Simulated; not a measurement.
# NbB₂: computed properties

Level of theory: DFT PBE, scalar-relativistic, plane waves, PAW.

Settings: cutoff 420 eV, Γ-centred mesh 18×18×14 on the computed 3-atom cell, Gaussian smearing of 0.10 eV; no spin polarisation.

The structure is relaxed at this level of theory with its symmetry kept. Whether it is the stable form of this composition wasn't checked.

The structure is hexagonal, space group P6/mmm (No. 191). The conventional cell has a = 3.109 Å, b = 3.109 Å, c = 3.327 Å, α = 90.00°, β = 90.00°, γ = 120.00°. Nb (site symmetry 6/mmm) has 12 B at 2.45 Å as nearest neighbours. B (site symmetry -6m2) has 3 B at 1.79 Å as nearest neighbours.

* Volume per atom: 9.28 Å³
* Formation energy from the elements' standard states (uncorrected): -0.730 eV/atom
* Kohn–Sham band gap: none (metal)
* Density of states at the Fermi level: 1.04 states/eV per cell
* Löwdin character within 0.5 eV of the Fermi level: Nb 4d 73 %, B 2p 23 %
* Bader charges (e): Nb (1 in the cell) 1.34, B (2 in the cell) -0.67

Cost: 1 run of about 1.4 core-minutes, on Intel Xeon Processor @ 2.50GHz (Skylake/Cascade Lake) (shared hosts).